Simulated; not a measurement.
A 5-atom cell of MgO2H2 started from a crystallographic database with hydrogen sites as listed, relaxed with r2SCAN+rVV10. It is trigonal, P-3m1 (No. 164); conventional cell a = 3.134 Å, c = 4.613 Å, 7.85 Å³ an atom. Around Mg lie 6 O at 2.09 Å; around H lie 1 O at 0.96 Å; around O lie 1 H at 0.96 Å and 3 Mg at 2.09 Å.

```
Mg H O
1.0
     3.13371    0.00000    0.00000
    -1.56685    2.71387    0.00000
     0.00000    0.00000    4.61251
Mg H O
1 2 2
Cartesian
  0.0000 0.0000 0.0000
  0.0000 1.8092 1.9984
  1.5669 0.9046 2.6141
  0.0000 1.8092 1.0373
  1.5669 0.9046 3.5752
```

The questions ask for values computed with a plane-wave code on this geometry. Spin-unpolarised throughout; all numbers are computed.

(1) What gap does PBE give, and where are the band edges?

(2) Estimate the gap with LDA on 12×12×6.

(3) What does r2SCAN give for the gap (12×12×6 mesh)?

(4) Order these levels by the gap that they give, smallest first.
A. PBE0
B. PBE
C. DDH-PBE0
D. HSE06
E. LDA
F. r2SCAN
G. LC-ωPBE

(5) What does G0W0@PBE with 117 empty bands, a screening cutoff of 120 eV and a 6×6×4 mesh give?

(6) What do these levels agree on?

## Answers

(1) PBE gives a direct gap of 4.60 eV at Γ.

(2) LDA gives a direct gap of 4.34 eV at Γ. The gap differs by -0.26 eV from PBE's.

(3) r2SCAN gives a direct gap of 5.32 eV at Γ. The gap differs by +0.72 eV from PBE's.

(4) E (4.34 eV), B (4.60 eV), F (5.32 eV), D (6.45 eV), A (7.19 eV), C (8.54 eV), G (12.12 eV).

(5) 7.37 eV (the shift on the mesh added to PBE's least gap). The quasiparticle gap on this mesh is 7.37 eV (direct at Γ), against 4.60 eV from PBE: +2.77 eV. Renormalisation factors Z lie between 0.79 and 0.86. G0W0 here is at a finite number of bands, screening cutoff and k mesh, not at the basis limit.

(6) r2SCAN covers 39 % of the step from PBE to HSE06. All these functionals give a gap of the same kind, direct.

The meshes of the hybrids are coarse, so their gaps aren't converged to the digits shown.
